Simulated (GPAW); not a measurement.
Equation of state of NbCo3 under LDA

```cif
data_structure
_symmetry_space_group_name_H-M 'Pm-3m'
_symmetry_Int_Tables_number 221
_cell_length_a 3.6145
_cell_length_b 3.6145
_cell_length_c 3.6145
_cell_angle_alpha 90.000
_cell_angle_beta 90.000
_cell_angle_gamma 90.000
_cell_volume 47.22
loop_
_atom_site_label
_atom_site_type_symbol
_atom_site_symmetry_multiplicity
_atom_site_Wyckoff_symbol
_atom_site_fract_x
_atom_site_fract_y
_atom_site_fract_z
_atom_site_occupancy
Nb1 Nb 1 a 0.00000 0.00000 0.00000 1
Co1 Co 3 c 0.00000 0.50000 0.50000 1
```

The cell comes from a database or a generator and needn't be the stable form of this composition.

The cell was scaled at fixed shape and fractions and run with GPAW, the program's PAW data sets (release 1.2.1) made for this functional, cutoff 600 eV; LDA, k mesh 6 × 6 × 6 on the cell of 4 atoms, fermi-dirac occupations of 0.05 eV, collinear spin, ferromagnetic start, no spin-orbit coupling. Energies are those that the program minimises, any entropy of the smearing included. For a metal such a mesh isn't converged to the digits shown. The moments vanished.

```tsv
V (Å³/atom)	energy over the lowest row (meV/atom)
11.0970	1.53
11.3331	0.00
11.5692	6.78
11.8053	21.21
12.0414	?
12.2775	69.37
12.5136	101.65
```

Question: Fit the third-order Birch-Murnaghan form, give V0, B0 and B′, and predict the energy left open.

Answer: With y = (V0/V)^(2/3), E = E0 + (9 V0 B0/16) [(y - 1)³ B′ + (y - 1)² (6 - 4y)]. Least squares through the rows shown give V0 = 11.2564 Å³/atom, E0 = -0.51 meV, B0 = 284.4 GPa (1 eV/Å³ = 160.218 GPa) and B′ = 4.63, with a largest miss of 0.05 meV. At V = 12.0414 the form with these constants gives 42.30 meV; the run gave 42.20 meV an atom.

Timing: the LDA equation of state behind this (4 atoms in its input) needed 8.5 min (wall time) on one thread of Arm Neoverse V2. The host was shared with other jobs.
